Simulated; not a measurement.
The elements of this relaxed crystal are hidden behind letters.

```
lattice vectors (Å)
   3.8415   -1.8545    0.0000
   3.8415    1.8545    0.0000
  -1.1222    0.0000    4.8957
fractional positions
X 0.3446 0.3446 0.1915
X 0.6554 0.6554 0.8085
Z 0.3278 0.3278 0.6788
Z 0.6722 0.6722 0.3212
Z 0.0000 0.0000 0.5000
Z 0.0000 0.0000 0.0000
```

Method: DFT PBE, scalar-relativistic, plane waves, PAW. Plane waves to 420 eV, a 12×12×8 mesh through Γ for the 6-atom cell and 0.10 eV Gaussian smearing; no spin polarisation.

```
Space group                                : C2/m (No. 12)
Conventional cell                          : a = 7.683 Å, b = 3.709 Å, c = 5.023 Å, β = 102.9°
Volume per atom                            : 11.63 Å³
Density                                    : 6.87 g/cm³
Energy over the elements                   : −0.51 eV/atom
Gap on the 12×12×8 mesh of the 6-atom cell : 0 eV (a metal)
```

Energies are uncorrected and count from the elements' standard states at the same level.

**Question.** X is a p-block element of period 3 and Z is a d-block element of period 4. Which elements are they?

**Answer.** X = Al, Z = Ni, so the formula is AlNi2. Density times volume gives a mean mass of 6.87 × 11.63/1.6605 = 48.1 u per atom, and this set has 48.1 u. Al is surrounded by 10 Ni at 2.45–2.61 Å and 2 Al at 2.83 Å; around Ni on a site of symmetry m lie 5 Al at 2.45–2.55 Å and 7 Ni at 2.48–2.67 Å; Ni on a site of symmetry 2/m is surrounded by 8 Ni at 2.48–2.55 Å and 4 Al at 2.54 Å; 1 more site not described. Other sets within the hints have nearly the same mass, so mass alone doesn't settle it; this one was computed.

Trial moments died out on the coarse mesh, so the last step has no spin; another magnetic start might hold. This cell was reached by moving the atoms of another relaxed cell at random and relaxing again, last within the group found; it had no such test of its own.

Wall-clock times with 6 atoms in the input, where recorded: PBE single point (2 runs), 4 to 18 s each; PBE cell relaxation, 2.7 min. They ran on one thread of Intel Xeon 6975P-C (Granite Rapids). Launch command: `dft run input.yaml --threads 1 --pin off --max-ram 2560MiB --backend cpu --events-out ev --progress --plain --runs-dir out`. This isn't a like-for-like benchmark. The hosts were shared with other jobs. The program was a development build.
